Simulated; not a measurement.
**HgF2: the band gap up the ladder of functionals**

An exercise on one series of results from a longer session: the logs are not shown, and one member is left open.

The runs shown are made with an electronic-structure code. PAW datasets, plane waves. (Simulation; spin polarisation is off.)

**The system as given**

The cell was relaxed beforehand with r2SCAN+rVV10.

It is cubic, Fm-3m (No. 225); conventional cell a = 5.520 Å, 14.02 Å³ an atom. Near Hg stand 8 F at 2.39 Å; near F stand 4 Hg at 2.39 Å.

Structure file:

```cif
data_structure
_symmetry_space_group_name_H-M 'Fm-3m'
_symmetry_Int_Tables_number 225
_cell_length_a 5.5202
_cell_length_b 5.5202
_cell_length_c 5.5202
_cell_angle_alpha 90.000
_cell_angle_beta 90.000
_cell_angle_gamma 90.000
_cell_volume 168.21
loop_
_atom_site_label
_atom_site_type_symbol
_atom_site_symmetry_multiplicity
_atom_site_Wyckoff_symbol
_atom_site_fract_x
_atom_site_fract_y
_atom_site_fract_z
_atom_site_occupancy
Hg1 Hg 4 a 0.00000 0.00000 0.00000 1
F1 F 8 c 0.25000 0.75000 0.75000 1
```

Set-up of the first run:

File input.yaml:

```yaml
crystal:
  lattice:
    - [0.0, 2.7600953068, 2.7600953068]
    - [2.7600953068, 0.0, 2.7600953068]
    - [2.7600953068, 2.7600953068, 0.0]
  atoms:
    - { symbol: Hg, position: [0.0, 0.0, 0.0] }
    - { symbol: F, position: [0.25, 0.25, 0.25] }
    - { symbol: F, position: [0.75, 0.75, 0.75] }
kpoints:
  mp_grid: { grid: [8, 8, 8] }
  band_path:
    path:
      - [[0.0, 0.0, 0.0], [0.5, 7.153581464577e-35, 0.5], [0.625, 0.25, 0.625]]
      - [[0.375, 0.375, 0.75], [0.0, 0.0, 0.0], [0.5, 0.5, 0.5], [0.5, 0.25, 0.75], [0.5, 7.153581464577e-35, 0.5]]
    npoints: 10
hamiltonian:
  xc: pbe
scf:
  occupations: { method: fermi_dirac, width: 0.02 }
  n_extra_bands: 4
output:
  forces: true
  stress: true
  eigenvalues: true
```

On the command line:

```bash
$ dft run input.yaml --threads 2 --pin off --max-ram 2211MiB --backend cpu --events-out ev --progress --plain --runs-dir out
```

Steps of the session up to this table: PBE band path; r2SCAN; HSE06 at the same geometry; Single point with PBE+SOC; PBE0; Single point with LDA; DDH-PBE0; Single point with HSE06+SOC; LC-ωPBE at the same geometry; Single point with Hartree-Fock.

One of the session's tables, all rows but one given; the rest of the session is left out.

```
       level  gap (eV)
         PBE      0.94
      r2SCAN      1.50
       HSE06      2.90
     PBE+SOC      0.52
        PBE0         ?
         LDA      0.70
    DDH-PBE0      3.78
   HSE06+SOC      2.47
     LC-ωPBE      8.43
Hartree-Fock     12.76
```

Estimate the missing values for PBE0.

As computed: gap (eV): 3.64. In the column «gap (eV)» it lies between HSE06 (2.90) and DDH-PBE0 (3.78).

Meshes: PBE 8×8×8, r2SCAN 8×8×8, HSE06 6×6×6, PBE+SOC 8×8×8, PBE0 6×6×6, LDA 8×8×8, DDH-PBE0 6×6×6, HSE06+SOC 4×4×4, LC-ωPBE 6×6×6, Hartree-Fock 6×6×6.

PBE+SOC gives the least gap, 0.52 eV, and Hartree-Fock the largest, 12.76 eV. PBE reaches 32 % of the HSE06 value, and r2SCAN 52 %. PBE0 lies 0.74 eV above HSE06, which differs from it by screening the long-range exchange.

Limits of these values: Warnings in the runs' records: stress exchange threshold loose, stress scf threshold loose.

Run times: 10 timed runs behind this (inputs of 3 atoms) took 0.89 to 60 s of wall time each (median 31 s), on 2 threads (processor not recorded). For example: LDA single point, 0.89 s; PBE band structure, 1.2 s; r2SCAN single point, 2 s; LC-wPBE single point, 20 s; PBE0 single point, 43 s; HSE06 single point, 43 s. The times give a sense of scale, and aren't a controlled comparison. The program was a development build.
